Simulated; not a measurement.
**Fe: the effect of functional**

Fe:

```
Fe
1.0
    -1.45256    1.45256    1.45256
     1.45256   -1.45256    1.45256
     1.45256    1.45256   -1.45256
Fe
1
Direct
  0.00000 0.00000 0.00000
```

The cell isn't the ideal one: volume scaled by 1.02.

Alike in all runs:

```yaml
Program: an electronic-structure code
Task: single point
Potentials_or_basis: all-electron LAPW, scalar-relativistic
Cutoff: 298 eV (chosen from the basis error)
Basis_error_allowed: 0.001 eV/atom
k_mesh: 13 × 13 × 13
Occupations: fermi-dirac, width 0.05 eV
Spin: collinear spin, ferromagnetic start
Starting_moments: "[3.0] μB"
```

| functional | pressure (GPa) | moment (μB) |
| --- | --- | --- |
| LDA | -27.6 | 2.26 |
| PBEsol | -19.8 | 2.32 |
| r2SCAN | ? | ? |

What does the run with functional r2SCAN give?

Pressure -7.2 GPa; moment 2.66 μB.

Run times: 3 timed runs behind this took 9.5 to 18 s of wall time each, on 2 threads of Intel Xeon Platinum 8259CL (Skylake/Cascade Lake). The hosts were shared with other jobs. The program was a development build.
